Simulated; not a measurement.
Take a crystal in which Os has been replaced by Pt on all its sites, with the cell rescaled by a rough guess (in some cases also distorted within its space group) and nothing relaxed:

```
Zr Pt
1.0
     4.09429    0.00000    0.00000
     0.00000    4.09429    0.00000
     0.00000    0.00000    4.09429
Zr Pt
1 3
Direct
  0.00000 0.00000 0.00000
  0.50000 0.50000 0.00000
  0.50000 0.00000 0.50000
  0.00000 0.50000 0.50000
```

Theory: DFT PBEsol, scalar-relativistic, plane waves, PAW.

Cutoff 420 eV; k points 10×10×10 on the computed 4-atom cell (Γ-centred); Gaussian smearing, width 0.10 eV; no spin polarisation.

(1) Will this cell want to expand or contract, and how hard?

(2) Is it a metal on this mesh?

(3) What is its energy against the elements in their standard states?

Spin-orbit coupling is left out, which matters for the bands of heavy elements.

Answers

(1) The pressure is -15.1 GPa (positive in compression), so the cell would contract.

(2) Yes, a band crosses the Fermi level.

(3) -0.995 eV/atom at this unrelaxed geometry, with the elements in the same functional.

Cost: 3 timed runs behind this took 1.2 to 12 s of wall time each, on 1 to 4 threads (processor not recorded). Of these: PBEsol single point, 12 s on one thread. Launch command of the longest: `dft run input.yaml --threads 1 --pin off --max-ram 1331MiB --backend cpu --events-out ev --progress --plain --runs-dir out`. The program was a development build.
